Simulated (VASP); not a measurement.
# FeNi (Tetrataenite) (P4/mmm) in VASP: a series of runs, part 2 of 2

VASP 6.6.1. The steps go on from the part before.

### 3 Single point, PBE, collinear spin, ferromagnetic start

File INCAR:

```
SYSTEM = FeNi
PREC = Accurate
ENCUT = 460
EDIFF = 1E-6
ISMEAR = 0
SIGMA = 0.15
LREAL = .False.
LASPH = .True.
NELM = 100
ALGO = Normal
ISIF = 2
LWAVE = .False.
LCHARG = .False.
ISPIN = 2
MAGMOM = 1 3
LORBIT = 11
LMAXMIX = 4
GGA = PE
NBANDS = 20
ADDGRID = .False.
```

File KPOINTS:

```
Automatic mesh
0
Gamma
  5 5 3
  0 0 0
```

File POSCAR:

```
FeNi
1.0
    2.5330000000      0.0000000000      0.0000000000
    0.0000000000      2.5330000000      0.0000000000
    0.0000000000      0.0000000000      3.5820000000
Ni Fe
1 1
Direct
    0.5339710000      0.5117440000      0.5320560000
   -0.0338950000     -0.0032900000      0.0206200000
```

Potentials or basis: VASP PAW PBE potentials, release 64 (Ni, Fe).

Launch:

```
$ cat potpaw_PBE.64/Ni/POTCAR potpaw_PBE.64/Fe/POTCAR > POTCAR
$ mpirun -np 1 vasp_std > vasp.out
```

OUTCAR:

```text
SYSTEM = FeNi
   PREC = Accurate
   ENCUT = 460
   EDIFF = 1E-6
   ISMEAR = 0
   LREAL = .False.
   LASPH = .True.
   NELM = 100
   ISIF = 2
   ISPIN = 2
   LORBIT = 11
   GGA = PE

 Found     38 irreducible k-points:

 Following reciprocal coordinates:
            Coordinates               Weight
  0.000000  0.000000  0.000000      1.000000
  0.200000  0.000000  0.000000      2.000000
  0.000000  0.200000  0.000000      2.000000
  0.400000  0.000000  0.000000      2.000000
  0.000000  0.400000  0.000000      2.000000
  0.200000  0.200000  0.000000      2.000000
   k-points           NKPTS =     38   k-points in BZ     NKDIM =     38   number of bands    NBANDS=     20
   number of dos      NEDOS =    301   number of ions     NIONS =      2
   total plane-waves  NPLWV =   9072
   dimension x,y,z NGX =    18 NGY =   18 NGZ =   28
   dimension x,y,z NGXF=    36 NGYF=   36 NGZF=   56
   ions per type =               1   1
   NGX,Y,Z   is equivalent  to a cutoff of  11.81, 11.81, 13.00 a.u.
   NGXF,Y,Z  is equivalent  to a cutoff of  23.63, 23.63, 25.99 a.u.
 SYSTEM =  FeNi
   PREC   = accura    normal or accurate (medium, high low for compatibility)
   ISTART =      0    job   : 0-new  1-cont  2-samecut
   ICHARG =      2    charge: 1-file 2-atom 10-const
   ISPIN  =      2    spin polarized calculation?
   LNONCOLLINEAR =      F non collinear calculations
   LSORBIT =      F    spin-orbit coupling
   LASPH  =      T    aspherical Exc in radial PAW
   ENCUT  =  460.0 eV  33.81 Ry    5.81 a.u.   4.43  4.43  6.26*2*pi/ulx,y,z
   NELM   =    100;   NELMIN=  2; NELMDL= -5     # of ELM steps
   EDIFF  = 0.1E-05   stopping-criterion for ELM
   LREAL  =      F    real-space projection
   EDIFFG = 0.1E-04   stopping-criterion for IOM
   NSW    =      0    number of steps for IOM
   IBRION =     -1    ionic relax: 0-MD 1-quasi-New 2-CG
   NFREE  =      0    steps in history (QN), initial steepest desc. (CG)
   ISIF   =      2    stress and relaxation
   ISYM   =      2    0-nonsym 1-usesym 2-fastsym
   POTIM  = 0.5000    time-step for ionic-motion
   TEBEG  =    0.0;   TEEND  =   0.0 temperature during run
   PSTRESS=    0.0 pullay stress
   NELECT =      18.0000    total number of electrons
   NUPDOWN=      -1.0000    fix difference up-down
[... 33 lines left out ...]
  free energy    TOTEN  =       -13.77431709 eV

  energy without entropy =      -13.76149224  energy(sigma->0) =      -13.76790467

 E-fermi :   7.4478     XC(G=0): -12.9782

 val. band max:        7.3011334610   @ k =  -0.2000   0.2000   0.0000
 cond. band min:       7.5002954235   @ k =   0.4000   0.4000   0.0000
 fundamental gap:      0.1991619626
 Fermi energy:         7.4477710698

 spin component 1

 k-point     1 :       0.0000    0.0000    0.0000
  band No.  band energies     occupation
      1      -1.3437      1.00000
      2       2.3636      1.00000
      3       3.0664      1.00000
      4       4.7731      1.00000
      5       4.8062      1.00000
      6       4.9091      1.00000
[... 127 lines left out ...]
     19      28.7977      0.00000
     20      33.6453      0.00000

 [... further k-points ...]

 spin component 2

 k-point     1 :       0.0000    0.0000    0.0000
  band No.  band energies     occupation
      1      -1.2613      1.00000
      2       3.5442      1.00000
      3       4.2691      1.00000
      4       6.0188      1.00000
      5       6.1274      1.00000
      6       6.4936      1.00000
[... 127 lines left out ...]
     19      28.8578      0.00000
     20      34.0290      0.00000

 [... further k-points ...]

------------------------ aborting loop because EDIFF is reached ----------------------------------------

  FORCE on cell =-STRESS in cart. coord.  units (eV):
  Direction    XX          YY          ZZ          XY          YZ          ZX
  --------------------------------------------------------------------------------------
  -------------------------------------------------------------------------------------
  Total       -0.2320209     -0.1073082      0.0186520      0.0511054      0.0328735      0.1431989
  in kB      -16.1749040     -7.4807937      1.3002918      3.5627190      2.2917173      9.9828451
  external PRESSURE =      -7.4518020 kB  Pullay stress =       0.0000000 kB

 VOLUME and BASIS-vectors are now :
 -----------------------------------------------------------------------------
  energy-cutoff  :      460.00
  volume of cell :       22.98
      direct lattice vectors                 reciprocal lattice vectors
     2.533000000  0.000000000  0.000000000     0.394788788  0.000000000  0.000000000
     0.000000000  2.533000000  0.000000000     0.000000000  0.394788788  0.000000000
     0.000000000  0.000000000  3.582000000     0.000000000  0.000000000  0.279173646

 POSITION                                       TOTAL-FORCE (eV/Angst)
 -----------------------------------------------------------------------------------
      1.35255      1.29625      1.90582        -0.715845     -0.158163     -0.357897
      2.44714      2.52467      0.07386         0.715845      0.158163      0.357897
 -----------------------------------------------------------------------------------
    total drift:                                0.000560      0.000387      0.000517

  FREE ENERGIE OF THE ION-ELECTRON SYSTEM (eV)
  ---------------------------------------------------
  free  energy   TOTEN  =       -13.7743170946 eV

  energy  without entropy=      -13.7614922436  energy(sigma->0) =      -13.76790467

 total charge

# of ion       s       p       d       tot
------------------------------------------
    1        0.510   0.512   8.317   9.339
    2        0.468   0.488   6.183   7.140
--------------------------------------------------
tot          0.979   1.000  14.501  16.479

 magnetization (x)

# of ion       s       p       d       tot
------------------------------------------
    1       -0.027  -0.065   0.736   0.643
    2       -0.000  -0.023   2.700   2.676
--------------------------------------------------
tot         -0.028  -0.089   3.436   3.319
```

OSZICAR:

```text
N       E                     dE             d eps       ncg     rms          rms(c)
DAV:   1     0.841936466071E+02    0.84194E+02   -0.73767E+03  3216   0.110E+03
DAV:   2    -0.113344750395E+02   -0.95528E+02   -0.86235E+02  3108   0.210E+02
DAV:   3    -0.156742092220E+02   -0.43397E+01   -0.41363E+01  3376   0.546E+01
DAV:   4    -0.157191901310E+02   -0.44981E-01   -0.44956E-01  3456   0.516E+00
DAV:   5    -0.157202977031E+02   -0.11076E-02   -0.11075E-02  3440   0.807E-01    0.148E+01
DAV:   6    -0.141965781211E+02    0.15237E+01   -0.79047E+00  3388   0.567E+01    0.951E+00
DAV:   7    -0.140955124334E+02    0.10107E+00   -0.21609E+00  3668   0.345E+01    0.930E+00
DAV:   8    -0.138351943237E+02    0.26032E+00   -0.12798E+00  3972   0.281E+01    0.490E+00
DAV:   9    -0.137855261313E+02    0.49668E-01   -0.11092E-01  4624   0.767E+00    0.168E+00
DAV:  10    -0.137748135071E+02    0.10713E-01   -0.10392E-02  4848   0.195E+00    0.415E-01
DAV:  11    -0.137742981679E+02    0.51534E-03   -0.13460E-03  3984   0.461E-01    0.121E-01
DAV:  12    -0.137743173543E+02   -0.19186E-04   -0.91042E-05  4028   0.204E-01    0.563E-02
DAV:  13    -0.137743164596E+02    0.89472E-06   -0.19704E-05  4716   0.103E-01    0.202E-02
DAV:  14    -0.137743170946E+02   -0.63500E-06   -0.20374E-06  2864   0.155E-02
   1 F= -.13774317E+02 E0= -.13767905E+02  d E =-.128249E-01  mag=     3.3066
```

Wall time 19 s (1 thread of Intel Xeon 6975P-C (Granite Rapids), shared host); peak memory 0.14 GiB.

The run converged, but some of its settings lie outside the range that counts as converged, so its numbers aren't taken as properties of the crystal.

What came out:

```yaml
Free_energy: -13.7743 eV
Pressure: -0.7 GPa
Largest_force: 0.816 eV/Å
Band_gap_on_the_k_mesh: none (metal or under the smearing width)
Net_moment: 3.31 μB per cell
Site_moments: Ni +0.64; Fe +2.68 μB
Valence_electrons_inside_the_program's_atomic_spheres: Ni 9.34; Fe 7.14
```

Caveat: the k mesh is coarse (spacing up to 0.58 Å⁻¹), so the values aren't converged.

### 4 Single point, PBE, collinear spin, ferromagnetic start

Edit INCAR of step 3 so:

```diff
@@ -2,3 +2,3 @@
 PREC = Accurate
-ENCUT = 460
+ENCUT = 520
 EDIFF = 1E-6
```

KPOINTS is that of step 3.

File POSCAR:

```
FeNi
1.0
    2.5330000000      0.0000000000      0.0000000000
    0.0000000000      2.5330000000      0.0000000000
    0.0000000000      0.0000000000      3.5820000000
Ni Fe
1 1
Direct
    0.5000000000      0.5000000000      0.5000000000
    0.0000000000      0.0000000000      0.0000000000
```

Launch:

```
$ cat potpaw_PBE.64/Ni/POTCAR potpaw_PBE.64/Fe/POTCAR > POTCAR
$ mpirun -np 1 vasp_std > vasp.out
```

It took 7.6 s on 1 thread of Intel Xeon 6975P-C (Granite Rapids), shared host; peak memory 0.14 GiB.

These settings aren't checked as converged: the numbers below hold their error.

Results:

```yaml
Free_energy: -13.8460 eV
Pressure: -2.2 GPa
Band_gap_on_the_k_mesh: none (metal or under the smearing width)
Net_moment: 3.31 μB per cell
Site_moments: Ni +0.64; Fe +2.68 μB
Valence_electrons_inside_the_program's_atomic_spheres: Ni 9.33; Fe 7.13
```

Caveat: the k mesh is coarse (spacing up to 0.58 Å⁻¹), so the values aren't converged.

### 5 Single point, PBE, collinear spin, ferromagnetic start

INCAR is that of step 4.

KPOINTS is that of step 4.

File POSCAR:

```
FeNi
1.0
    2.5330000000      0.0000000000      0.0000000000
    0.0000000000      2.5330000000      0.0000000000
    0.0000000000      0.0000000000      3.5820000000
Ni Fe
1 1
Direct
    0.5339710000      0.5117440000      0.5320560000
   -0.0338950000     -0.0032900000      0.0206200000
```

Launch:

```
$ cat potpaw_PBE.64/Ni/POTCAR potpaw_PBE.64/Fe/POTCAR > POTCAR
$ mpirun -np 1 vasp_std > vasp.out
```

It took 16 s on 1 thread of Intel Xeon 6975P-C (Granite Rapids), shared host; peak memory 0.16 GiB.

These settings aren't checked as converged: the numbers below hold their error.

What came out:

| Item | Value |
| --- | --- |
| Free energy | -13.7746 eV |
| Pressure | -0.6 GPa |
| Largest force | 0.816 eV/Å |
| Band gap on the k mesh | none (metal or under the smearing width) |
| Net moment | 3.31 μB per cell |
| Site moments | Ni +0.64; Fe +2.68 μB |
| Valence electrons inside the program's atomic spheres | Ni 9.34; Fe 7.14 |

Caveat: the k mesh is coarse (spacing up to 0.58 Å⁻¹), so the values aren't converged.

### 6 Single point, PBE, collinear spin, ferromagnetic start

Edit INCAR of step 5 so:

```diff
@@ -2,3 +2,3 @@
 PREC = Accurate
-ENCUT = 520
+ENCUT = 400
 EDIFF = 1E-6
```

File KPOINTS:

```
Automatic mesh
0
Gamma
  6 6 4
  0 0 0
```

File POSCAR:

```
FeNi
1.0
    2.5330000000      0.0000000000      0.0000000000
    0.0000000000      2.5330000000      0.0000000000
    0.0000000000      0.0000000000      3.5820000000
Ni Fe
1 1
Direct
    0.5000000000      0.5000000000      0.5000000000
    0.0000000000      0.0000000000      0.0000000000
```

Potentials or basis: VASP PAW PBE potentials, release 64 (Ni, Fe).

Launch:

```
$ cat potpaw_PBE.64/Ni/POTCAR potpaw_PBE.64/Fe/POTCAR > POTCAR
$ mpirun -np 1 vasp_std > vasp.out
```

Wall time 10 s (1 thread of Intel Xeon 6975P-C (Granite Rapids), shared host); peak memory 0.14 GiB.

These settings aren't checked as converged: the numbers below hold their error.

Results:

| Item | Value |
| --- | --- |
| Free energy | -13.8554 eV |
| Pressure | -2.9 GPa |
| Band gap on the k mesh | none (metal or under the smearing width) |
| Net moment | 3.36 μB per cell |
| Site moments | Ni +0.66; Fe +2.71 μB |
| Valence electrons inside the program's atomic spheres | Ni 9.32; Fe 7.12 |

Caveat: the k mesh is coarse (spacing up to 0.44 Å⁻¹), so the values aren't converged.
